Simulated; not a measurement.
Defects and dopants in SrTiO3

Calculated with a plane-wave PAW code (scalar-relativistic, PAW set soft_2), not measured. The host crystal, relaxed (Kohn–Sham gap 1.85 eV):

```cif
data_structure
_symmetry_space_group_name_H-M 'Pm-3m'
_symmetry_Int_Tables_number 221
_cell_length_a 3.8911
_cell_length_b 3.8911
_cell_length_c 3.8911
_cell_angle_alpha 90.000
_cell_angle_beta 90.000
_cell_angle_gamma 90.000
_cell_volume 58.92
loop_
_atom_site_label
_atom_site_type_symbol
_atom_site_symmetry_multiplicity
_atom_site_Wyckoff_symbol
_atom_site_fract_x
_atom_site_fract_y
_atom_site_fract_z
_atom_site_occupancy
Sr1 Sr 1 a 0.00000 0.00000 0.00000 1
Ti1 Ti 1 b 0.50000 0.50000 0.50000 1
O1 O 3 c 0.50000 0.00000 0.50000 1
```

Atoms are relaxed in small periodic supercells at the host's cell. Formation energies are those of the neutral defect, with atoms from and to the elements' standard states and no corrections; they are left out where an element with a U changes, an open 4f shell is known to end too high at times, atoms moved far or the cell holds a carrier in a band. Distances are those to the atoms of the nearest element, out to 1.25 times the shortest (mean and range); atoms of other elements can lie among them. They are left out where the atom moved off its site or the cell is too small to hold the shell. Moments under 0.05 μB aren't shown.

```
         defect  method  host atoms  formation energy (eV)  nearest element, host → defect (Å)  notes
 C on a Ti site  PBEsol          35                      –                                   ?      a
Al on a Ti site  PBEsol          35                      –                    6 O: 1.95 → 1.92  b c d
Si on a Ti site  PBEsol          35                   1.59                    6 O: 1.95 → 1.84      –
 P on a Ti site  PBEsol          35                      –                    6 O: 1.95 → 1.76      c
 S on an O site  PBEsol          35                   4.58                   2 Ti: 1.95 → 2.23      –
Sc on a Ti site  PBEsol          35                      –                    6 O: 1.95 → 2.02  b c d
Ga on a Ti site  PBEsol          35                      –                    6 O: 1.95 → 1.96  b c d
Ge on a Ti site  PBEsol          35                   4.34                    6 O: 1.95 → 1.91      –
Se on an O site  PBEsol          35                   6.12                   2 Ti: 1.95 → 2.30      –
```

Notes: a, a small atom held on a large site by symmetry is probably on a saddle, so no energy is given; b, the moment set at the start was not kept; c, the neutral cell holds a carrier in a band of the host; d, the odd electron ends without a moment, so a state with one unpaired electron may lie lower.

Problem. What does the calculation give for the withheld row?

Solution. nearest element, host → defect (Å): 6 O: 1.95 → 1.77.

Among the PBEsol rows the formation energy rises in the order Si on a Ti site (1.59), Ge on a Ti site (4.34), S on an O site (4.58), Se on an O site (6.12).

Caveats: atoms kept the symmetry of the start, so a distorted state could lie lower; small cells.

Cost: 27 of the runs behind this took 1.2 s to 2.8 min of wall time each (median 7.1 s), on 8 threads of various AMD EPYC and Arm Neoverse processors. Of these: PBEsol cell relaxation (5 runs, 5 atoms), 2.5 to 3.1 s each; PBEsol single point (5 runs, 35 atoms), 4.3 to 8.4 s each; PBEsol phonon run (3 runs), 16 to 19 s each; PBEsol relaxation (9 runs, 35 atoms), 27 s to 2.8 min each. Launch command: `dft run input.yaml --threads 8 --pin off --max-ram 16384MiB --backend cpu --events-out ev --progress --plain --runs-dir out`. This isn't a like-for-like benchmark. The machines were shared, and the program was a development build.
